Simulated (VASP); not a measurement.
# AgI (Fm-3m) in VASP: notebook

The runs below take AgI through single point, with PBE.

All numbers are computed with VASP 6.6.1; they aren't measurements. Logs are shortened: lines on timing, memory, paths and dates and some standing lists are left out, and cuts for length are marked.

### Step 1. The crystal as given

It takes space group Fm-3m (No. 225, cubic). Conventional cell: a = 6.169 Å, b = 6.169 Å, c = 6.169 Å, α = 90.00°, β = 90.00°, γ = 90.00°. I (site symmetry m-3m) has 6 Ag at 3.08 Å as nearest neighbours. Ag (site symmetry m-3m) is surrounded by 6 I at 3.08 Å.

Measurements of this composition are mostly on another form, of space group No. 229.

### Step 2. Single point, PBE

Input file INCAR:

```
PREC = Accurate ; ENCUT = 520
EDIFF = 1E-7 ; ISMEAR = -1
SIGMA = 0.05 ; LREAL = F
LASPH = T ; NELM = 60
ALGO = Fast ; ISIF = 2
LWAVE = F ; LCHARG = F
GGA = PE ; NBANDS = 16
```

Input file KPOINTS:

```
regular mesh
0
Gamma
  8 8 8
```

Input file POSCAR:

```
AgI
1.0
    0.0000000000      3.0845000000      3.0845000000
    3.0845000000      0.0000000000      3.0845000000
    3.0845000000      3.0845000000      0.0000000000
I Ag
1 1
Direct
    0.5000000000      0.5000000000      0.5000000000
    0.0000000000      0.0000000000      0.0000000000
```

Potentials or basis: VASP PAW PBE potentials, release 64 (I, Ag).

The run is started by

```console
$ cat potpaw_PBE.64/I/POTCAR potpaw_PBE.64/Ag/POTCAR > POTCAR
$ mpirun -np 1 vasp_std > vasp.out
```

OUTCAR:

```text
PREC = Accurate
   ENCUT = 520
   EDIFF = 1E-7
   ISMEAR = -1
   LREAL = F
   LASPH = T
   NELM = 60
   ISIF = 2
   GGA = PE

 ion  position               nearest neighbor table
   1  0.500  0.500  0.500-   2 3.08   2 3.08   2 3.08   2 3.08   2 3.08   2 3.08
   2  0.000  0.000  0.000-   1 3.08   1 3.08   1 3.08   1 3.08   1 3.08   1 3.08

  LATTYP: Found a face centered cubic cell.
 ALAT       =     6.1690000000

  Lattice vectors:

 A1 = (   0.0000000000,   3.0845000000,   3.0845000000)
 A2 = (   3.0845000000,   0.0000000000,   3.0845000000)
 A3 = (   3.0845000000,   3.0845000000,   0.0000000000)

Analysis of symmetry for initial positions (statically):
=====================================================================
 Subroutine PRICEL returns:
 Original cell was already a primitive cell.

 Routine SETGRP: Setting up the symmetry group for a
 face centered cubic supercell.

 Subroutine GETGRP returns: Found 48 space group operations
 (whereof 48 operations were pure point group operations)
 out of a pool of 48 trial point group operations.

The static configuration has the point symmetry O_h .

Analysis of symmetry for dynamics (positions and initial velocities):
=====================================================================
 Subroutine PRICEL returns:
 Original cell was already a primitive cell.

 Routine SETGRP: Setting up the symmetry group for a
 face centered cubic supercell.

 Subroutine GETGRP returns: Found 48 space group operations
 (whereof 48 operations were pure point group operations)
 out of a pool of 48 trial point group operations.

The dynamic configuration has the point symmetry O_h .

 Subroutine INISYM returns: Found 48 space group operations
 (whereof 48 operations are pure point group operations),
 and found     1 'primitive' translations

----------------------------------------------------------------------------------------

                                     Primitive cell

  volume of cell :      58.6927

  direct lattice vectors                    reciprocal lattice vectors
     0.000000000  3.084500000  3.084500000    -0.162100827  0.162100827  0.162100827
     3.084500000  0.000000000  3.084500000     0.162100827 -0.162100827  0.162100827
     3.084500000  3.084500000  0.000000000     0.162100827  0.162100827 -0.162100827

  length of vectors
     4.362141733  4.362141733  4.362141733     0.280766868  0.280766868  0.280766868
[... 80 lines left out ...]
   NELM   =     60;   NELMIN=  2; NELMDL= -5     # of ELM steps
   EDIFF  = 0.1E-06   stopping-criterion for ELM
   LREAL  =      F    real-space projection
   EDIFFG = 0.1E-05   stopping-criterion for IOM
   NSW    =      0    number of steps for IOM
   IBRION =     -1    ionic relax: 0-MD 1-quasi-New 2-CG
   NFREE  =      0    steps in history (QN), initial steepest desc. (CG)
   ISIF   =      2    stress and relaxation
   ISYM   =      2    0-nonsym 1-usesym 2-fastsym
   POTIM  = 0.5000    time-step for ionic-motion
   TEBEG  =    0.0;   TEEND  =   0.0 temperature during run
   PSTRESS=    0.0 pullay stress
   NELECT =      18.0000    total number of electrons
   NUPDOWN=      -1.0000    fix difference up-down
   EMIN   =  10.00;   EMAX   =-10.00  energy-range for DOS
   EFERMI =   0.00;   METHOD = LEGACY
   ISMEAR =    -1;   SIGMA  =   0.05  broadening in eV -4-tet -1-fermi 0-gaus
   EFERMI_NEDOS =   21; number of points for ismear=-14 and -15
   IALGO  =     68    algorithm
   IMIX   =      4    mixing-type and parameters
     AMIX     =   0.40;   BMIX     =  1.00
     AMIX_MAG =   1.60;   BMIX_MAG =  1.00
  volume/ion in A,a.u.               =      29.35       198.04
  Fermi-wavevector in a.u.,A,eV,Ry     =   1.104005  2.086266 16.583137  1.218826
  Thomas-Fermi vector in A             =   2.240471
   LORBIT       =      0    0 simple, 1 ext, 2 COOP (PROOUT), +10 PAW based schemes
   GGA     = PE    functional components
   LHFCALC =     F    Hartree Fock is set to
   AEXX    =    0.0000 exact exchange contribution
   IVDW    =     0    specifies the selected vdW correction
   LEPSILON=     F    determine dielectric tensor
   LRPA    =     F    only Hartree local field effects (RPA)
 non-spin polarized calculation
 RMM-DIIS sequential band-by-band and
  energy-cutoff  :      520.00
  volume of cell :       58.69
 maximum number of plane-waves:      1604
   NGX = 17   NGY = 17   NGZ = 17

 number of electron      18.0000006 magnetization

 Free energy of the ion-electron system (eV)
  ---------------------------------------------------
  ext. energy  EPLUGINS =         0.00000000
  ---------------------------------------------------
  free energy    TOTEN  =        -4.60069183 eV

  energy without entropy =       -4.60067530  energy(sigma->0) =       -4.60068357

 E-fermi :   4.9326     XC(G=0):  -9.4385

 val. band max:        4.5171407169   @ k =   0.5000   0.0000   0.0000
 cond. band min:       5.2548369235   @ k =   0.5000   0.5000   0.0000
 fundamental gap:      0.7376962066
 Fermi energy:         4.9326281699

 k-point     1 :       0.0000    0.0000    0.0000
  band No.  band energies     occupation
      1      -8.2550      2.00000
      2       1.4105      2.00000
      3       1.4105      2.00000
      4       1.4552      2.00000
      5       1.4552      2.00000
      6       1.4552      2.00000
[... 433 lines left out ...]
      3       0.6813      2.00000
      4       0.6964      2.00000
      5       1.6301      2.00000
      6       1.6618      2.00000
[... 8 lines left out ...]
     15      14.9127      0.00000
     16      16.9243      0.00000

 [... further k-points ...]

------------------------ aborting loop because EDIFF is reached ----------------------------------------

  FORCE on cell =-STRESS in cart. coord.  units (eV):
  Direction    XX          YY          ZZ          XY          YZ          ZX
  --------------------------------------------------------------------------------------
  -------------------------------------------------------------------------------------
  Total       -0.0830260     -0.0830260     -0.0830260      0.0000000     -0.0000000     -0.0000000
  in kB       -2.2664191     -2.2664191     -2.2664191      0.0000000     -0.0000000     -0.0000000
  external PRESSURE =      -2.2664191 kB  Pullay stress =       0.0000000 kB

 VOLUME and BASIS-vectors are now :
 -----------------------------------------------------------------------------
  energy-cutoff  :      520.00
  volume of cell :       58.69
      direct lattice vectors                 reciprocal lattice vectors
     0.000000000  3.084500000  3.084500000    -0.162100827  0.162100827  0.162100827
     3.084500000  0.000000000  3.084500000     0.162100827 -0.162100827  0.162100827
     3.084500000  3.084500000  0.000000000     0.162100827  0.162100827 -0.162100827

 POSITION                                       TOTAL-FORCE (eV/Angst)
 -----------------------------------------------------------------------------------
      3.08450      3.08450      3.08450         0.000000      0.000000     -0.000000
      0.00000      0.00000      0.00000         0.000000      0.000000      0.000000
 -----------------------------------------------------------------------------------
    total drift:                                0.000000     -0.000000     -0.000000

  FREE ENERGIE OF THE ION-ELECTRON SYSTEM (eV)
  ---------------------------------------------------
  free  energy   TOTEN  =        -4.6006918337 eV

  energy  without entropy=       -4.6006753005  energy(sigma->0) =       -4.60068357
```

stdout:

```text
POSCAR found type information on POSCAR I Ag
 POSCAR found :  2 types and       2 ions
 scaLAPACK will be used
 LDA part: xc-table for (Slater+PW92), standard interpolation
 POSCAR, INCAR and KPOINTS ok, starting setup
 FFT: planning ... GRIDC
 FFT: planning ... GRID_SOFT
 FFT: planning ... GRID
 WAVECAR not read
 entering main loop
```

It took 14 s on 1 thread of Intel Xeon 6975P-C (Granite Rapids), shared host; peak memory 0.19 GiB.

What came out:

```
Free energy            : -4.6007 eV
Pressure               : -0.2 GPa
Band gap on the k mesh : 0.74 eV, indirect (least direct gap 2.26 eV)
```

Caveat: spin-orbit coupling is left out, which moves the levels of the heavy elements.

### Step 3. Single point, PBE (volume scaled by 1.04)

Input file INCAR:

```
PREC     = Accurate       # precision mode
ENCUT    = 520            # plane-wave cutoff, eV
EDIFF    = 1E-6           # SCF threshold, eV
ISMEAR   = -1             # smearing method
SIGMA    = 0.05           # smearing width, eV
LREAL    = F              # projectors in reciprocal space
LASPH    = T              # aspherical terms in the spheres
NELM     = 100            # most SCF steps
ALGO     = Normal         # electronic algorithm
ISIF     = 2              # what is computed and relaxed
LWAVE    = F              # write WAVECAR
LCHARG   = F              # write CHGCAR
GGA      = PE             # functional
NBANDS   = 16             # bands
```

Input file KPOINTS:

```
Automatic mesh
0
Gamma
  8 8 8
```

Input file POSCAR:

```
AgI
1.0
    0.0000000000      3.1250901811      3.1250901811
    3.1250901811      0.0000000000      3.1250901811
    3.1250901811      3.1250901811      0.0000000000
I Ag
1 1
Direct
    0.5000000000      0.5000000000      0.5000000000
    0.0000000000      0.0000000000      0.0000000000
```

Potentials or basis: VASP PAW PBE potentials, release 64 (I, Ag).

The run is started by

```console
$ cat potpaw_PBE.64/I/POTCAR potpaw_PBE.64/Ag/POTCAR > POTCAR
$ mpirun -np 1 vasp_std > vasp.out
```

OUTCAR:

```text
PREC = Accurate
   ENCUT = 520
   EDIFF = 1E-6
   ISMEAR = -1
   LREAL = F
   LASPH = T
   NELM = 100
   ISIF = 2
   GGA = PE

 ion  position               nearest neighbor table
   1  0.500  0.500  0.500-   2 3.13   2 3.13   2 3.13   2 3.13   2 3.13   2 3.13
   2  0.000  0.000  0.000-   1 3.13   1 3.13   1 3.13   1 3.13   1 3.13   1 3.13

  LATTYP: Found a face centered cubic cell.
 ALAT       =     6.2501803622

  Lattice vectors:

 A1 = (   0.0000000000,   3.1250901811,   3.1250901811)
 A2 = (   3.1250901811,   0.0000000000,   3.1250901811)
 A3 = (   3.1250901811,   3.1250901811,   0.0000000000)

Analysis of symmetry for initial positions (statically):
=====================================================================
 Subroutine PRICEL returns:
 Original cell was already a primitive cell.

 Routine SETGRP: Setting up the symmetry group for a
 face centered cubic supercell.

 Subroutine GETGRP returns: Found 48 space group operations
 (whereof 48 operations were pure point group operations)
 out of a pool of 48 trial point group operations.

The static configuration has the point symmetry O_h .

Analysis of symmetry for dynamics (positions and initial velocities):
=====================================================================
 Subroutine PRICEL returns:
 Original cell was already a primitive cell.

 Routine SETGRP: Setting up the symmetry group for a
 face centered cubic supercell.

 Subroutine GETGRP returns: Found 48 space group operations
 (whereof 48 operations were pure point group operations)
 out of a pool of 48 trial point group operations.

The dynamic configuration has the point symmetry O_h .

 Subroutine INISYM returns: Found 48 space group operations
 (whereof 48 operations are pure point group operations),
 and found     1 'primitive' translations

----------------------------------------------------------------------------------------

                                     Primitive cell

  volume of cell :      61.0404

  direct lattice vectors                    reciprocal lattice vectors
     0.000000000  3.125090181  3.125090181    -0.159995383  0.159995383  0.159995383
     3.125090181  0.000000000  3.125090181     0.159995383 -0.159995383  0.159995383
     3.125090181  3.125090181  0.000000000     0.159995383  0.159995383 -0.159995383

  length of vectors
     4.419544918  4.419544918  4.419544918     0.277120132  0.277120132  0.277120132

  position of ions in fractional coordinates (direct lattice)
     0.500000000  0.500000000  0.500000000
     0.000000000  0.000000000  0.000000000

  ion indices of the primitive-cell ions
   primitive index   ion index
                 1           1
                 2           2

----------------------------------------------------------------------------------------

 KPOINTS: Automatic mesh

Automatic generation of k-mesh.
 Grid dimensions read from file:
 generate k-points for:    8    8    8

 Generating k-lattice:

  Cartesian coordinates                     Fractional coordinates (reciprocal lattice)
    -0.019999423  0.019999423  0.019999423     0.125000000  0.000000000  0.000000000
     0.019999423 -0.019999423  0.019999423     0.000000000  0.125000000  0.000000000
     0.019999423  0.019999423 -0.019999423     0.000000000  0.000000000  0.125000000

  Length of vectors
     0.034640017  0.034640017  0.034640017

  Shift w.r.t. Gamma in fractional coordinates (k-lattice)
     0.000000000  0.000000000  0.000000000

 Subroutine IBZKPT returns following result:
 ===========================================

 Found     29 irreducible k-points:

 Following reciprocal coordinates:
            Coordinates               Weight
  0.000000  0.000000  0.000000      1.000000
  0.125000  0.000000  0.000000      8.000000
  0.250000  0.000000  0.000000      8.000000
  0.375000  0.000000  0.000000      8.000000
  0.500000  0.000000  0.000000      4.000000
  0.125000  0.125000  0.000000      6.000000
[... 16 lines left out ...]
  0.500000  0.250000  0.125000     48.000000
 -0.375000  0.250000  0.125000     24.000000
 [... further k-points ...]
   k-points           NKPTS =     29   k-points in BZ     NKDIM =     29   number of bands    NBANDS=     16
   number of dos      NEDOS =    301   number of ions     NIONS =      2
   total plane-waves  NPLWV =  46656
   dimension x,y,z NGX =    36 NGY =   36 NGZ =   36
   dimension x,y,z NGXF=    72 NGYF=   72 NGZF=   72
   ions per type =               1   1
   NGX,Y,Z   is equivalent  to a cutoff of  13.54, 13.54, 13.54 a.u.
   NGXF,Y,Z  is equivalent  to a cutoff of  27.08, 27.08, 27.08 a.u.
 SYSTEM =  unknown system
   PREC   = accura    normal or accurate (medium, high low for compatibility)
   ISTART =      0    job   : 0-new  1-cont  2-samecut
   ICHARG =      2    charge: 1-file 2-atom 10-const
   ISPIN  =      1    spin polarized calculation?
   LNONCOLLINEAR =      F non collinear calculations
   LSORBIT =      F    spin-orbit coupling
   LASPH  =      T    aspherical Exc in radial PAW
   ENCUT  =  520.0 eV  38.22 Ry    6.18 a.u.   8.22  8.22  8.22*2*pi/ulx,y,z
   NELM   =    100;   NELMIN=  2; NELMDL= -5     # of ELM steps
   EDIFF  = 0.1E-05   stopping-criterion for ELM
   LREAL  =      F    real-space projection
   EDIFFG = 0.1E-04   stopping-criterion for IOM
   NSW    =      0    number of steps for IOM
   IBRION =     -1    ionic relax: 0-MD 1-quasi-New 2-CG
   NFREE  =      0    steps in history (QN), initial steepest desc. (CG)
   ISIF   =      2    stress and relaxation
   ISYM   =      2    0-nonsym 1-usesym 2-fastsym
   POTIM  = 0.5000    time-step for ionic-motion
   TEBEG  =    0.0;   TEEND  =   0.0 temperature during run
   PSTRESS=    0.0 pullay stress
   NELECT =      18.0000    total number of electrons
   NUPDOWN=      -1.0000    fix difference up-down
   EMIN   =  10.00;   EMAX   =-10.00  energy-range for DOS
   EFERMI =   0.00;   METHOD = LEGACY
   ISMEAR =    -1;   SIGMA  =   0.05  broadening in eV -4-tet -1-fermi 0-gaus
   EFERMI_NEDOS =   21; number of points for ismear=-14 and -15
   IALGO  =     38    algorithm
   IMIX   =      4    mixing-type and parameters
     AMIX     =   0.40;   BMIX     =  1.00
     AMIX_MAG =   1.60;   BMIX_MAG =  1.00
  volume/ion in A,a.u.               =      30.52       205.96
  Fermi-wavevector in a.u.,A,eV,Ry     =   1.089665  2.059169 16.155155  1.187370
  Thomas-Fermi vector in A             =   2.225873
   LORBIT       =      0    0 simple, 1 ext, 2 COOP (PROOUT), +10 PAW based schemes
   GGA     = PE    functional components
   LHFCALC =     F    Hartree Fock is set to
   AEXX    =    0.0000 exact exchange contribution
   IVDW    =     0    specifies the selected vdW correction
   LEPSILON=     F    determine dielectric tensor
   LRPA    =     F    only Hartree local field effects (RPA)
 non-spin polarized calculation
  energy-cutoff  :      520.00
  volume of cell :       61.04
 maximum number of plane-waves:      1676
 NGX is ok and might be reduce to    36
   NGX = 17   NGY = 17   NGZ = 17

 number of electron      18.0000001 magnetization

 Free energy of the ion-electron system (eV)
  ---------------------------------------------------
  ext. energy  EPLUGINS =         0.00000000
  ---------------------------------------------------
  free energy    TOTEN  =        -4.58871211 eV

  energy without entropy =       -4.58870476  energy(sigma->0) =       -4.58870844

 E-fermi :   4.4949     XC(G=0):  -9.2484

 val. band max:        4.0284985932   @ k =   0.5000   0.0000   0.0000
 cond. band min:       4.8643380323   @ k =   0.5000   0.5000   0.0000
 fundamental gap:      0.8358394391
 Fermi energy:         4.4949219565

 k-point     1 :       0.0000    0.0000    0.0000
  band No.  band energies     occupation
      1      -8.5115      2.00000
      2       1.0786      2.00000
      3       1.0786      2.00000
      4       1.1211      2.00000
      5       1.1211      2.00000
      6       1.1211      2.00000
[... 8 lines left out ...]
     15      13.3572      0.00000
     16      13.3572      0.00000
[... 419 lines left out ...]
 k-point    24 :      -0.3750    0.2500    0.1250
  band No.  band energies     occupation
      1      -7.9847      2.00000
      2      -0.1344      2.00000
      3       0.4040      2.00000
      4       0.4261      2.00000
      5       1.2774      2.00000
      6       1.3075      2.00000
[... 8 lines left out ...]
     15      14.3420      0.00000
     16      16.3275      0.00000

 [... further k-points ...]

------------------------ aborting loop because EDIFF is reached ----------------------------------------

  FORCE on cell =-STRESS in cart. coord.  units (eV):
  Direction    XX          YY          ZZ          XY          YZ          ZX
  --------------------------------------------------------------------------------------
  -------------------------------------------------------------------------------------
  Total       -0.5317140     -0.5317140     -0.5317140      0.0000000      0.0000000      0.0000000
  in kB      -13.9563238    -13.9563238    -13.9563238      0.0000000      0.0000000      0.0000000
  external PRESSURE =     -13.9563238 kB  Pullay stress =       0.0000000 kB

 VOLUME and BASIS-vectors are now :
 -----------------------------------------------------------------------------
  energy-cutoff  :      520.00
  volume of cell :       61.04
      direct lattice vectors                 reciprocal lattice vectors
     0.000000000  3.125090181  3.125090181    -0.159995383  0.159995383  0.159995383
     3.125090181  0.000000000  3.125090181     0.159995383 -0.159995383  0.159995383
     3.125090181  3.125090181  0.000000000     0.159995383  0.159995383 -0.159995383

 POSITION                                       TOTAL-FORCE (eV/Angst)
 -----------------------------------------------------------------------------------
      3.12509      3.12509      3.12509         0.000000      0.000000      0.000000
      0.00000      0.00000      0.00000         0.000000      0.000000     -0.000000
 -----------------------------------------------------------------------------------
    total drift:                                0.000000      0.000000      0.000000

  FREE ENERGIE OF THE ION-ELECTRON SYSTEM (eV)
  ---------------------------------------------------
  free  energy   TOTEN  =        -4.5887121107 eV

  energy  without entropy=       -4.5887047616  energy(sigma->0) =       -4.58870844
```

It took 20 s on 1 thread of Intel Xeon 6975P-C (Granite Rapids), shared host; peak memory 0.21 GiB.

Results:

- Free energy: -4.5887 eV
- Pressure: -1.4 GPa
- Band gap on the k mesh: 0.84 eV, indirect (least direct gap 2.13 eV)

Levels at points of the mesh, in eV from the valence-band top:
```tsv
k point	band 6	band 7	band 8	band 9	band 10	band 11	band 12	band 13
(0.00, 0.00, 0.00)	-2.91	-1.17	-1.17	-1.17	0.96	8.19	8.19	8.19
(0.50, 0.00, 0.00)	-2.73	-2.42	0.00	0.00	3.53	5.49	5.49	5.64
(0.50, 0.50, 0.00)	-2.66	-2.53	-2.14	-2.14	0.84	5.74	9.02	9.68
```

Caveat: spin-orbit coupling is left out, which moves the levels of the heavy elements. A k mesh can miss the band edges.
